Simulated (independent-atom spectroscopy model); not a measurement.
Simulated ion backscattering from a thin film (Rutherford cross sections with L'Ecuyer screening, mean atomic weights, no energy loss or resonances); ideal resolution, and atoms about as light as the ion give no peak. Conditions: 2 MeV ⁷Li ions, scattering angle 170°.

**Question.** Which composition gives this spectrum?

| energy (keV) | relative intensity |
| --- | --- |
| 1461 | 53.8 |
| 1539 | 100.0 |

In this model the signal per atom, relative to the largest, is 0.718 for the peak at 1461, 1.00 for the peak at 1539.

A. Y₃Pd₄
B. YPd
C. Y₃Pd
D. Y₃Pd₂

**Answer.** A. Assignments: 1461 Y, 1539 Pd. Intensity over signal per atom gives Y 53.8/0.718 ≈ 75, Pd 100.0/1.00 ≈ 100, in the ratio 3 : 4.
